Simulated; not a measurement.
**RhB: how the energy converges with the cutoff**

RhB, P1, a = 3.357 Å, b = 3.379 Å, c = 4.109 Å, α, β, γ = 90.3°, 90.7°, 119.7°. The program: PBE, PAW, cutoff varied, Γ-centred 10×10×8 mesh on 4 atoms, Gaussian smearing 0.10 eV; no spin polarisation. Single points at one geometry with displaced atoms, the cutoff alone changed; ΔE is the energy at zero smearing over the run at 600 eV. The runs up to 350 eV lie under the cutoff recommended for these PAW datasets.

```
cutoff (eV)  ΔE (meV/atom)
        200        5369.11
        250         903.44
        300         117.51
        350              ?
        420           2.24
```

Problem. Assume ΔE falls exponentially with the cutoff, fit y = ln ΔE against x, the cutoff in eV, to the other rows, and predict the missing value.

Solution. y = 8.588, 6.806, 4.767, 0.806. Means x = 292.5, y = 5.2417; Σ(Δx)² = 26675, ΣΔxΔy = -945.1; the slope is their ratio. y = 15.61 − 0.03543 x, a factor of ten per 65 eV. At 350 eV this gives ΔE = 24.77 meV/atom. The run gave 13.80, a ratio of 1.79. Between neighbouring rows the decay runs from a factor of ten per 54 eV to one per 89 eV, so one exponential is only a rough guide.

Cost: 6 of the runs behind this (PBE single point; inputs of 4 atoms) took 3.4 to 11 s of wall time each (median 5.2 s), on 2 threads (processor not recorded). The program was a development build.
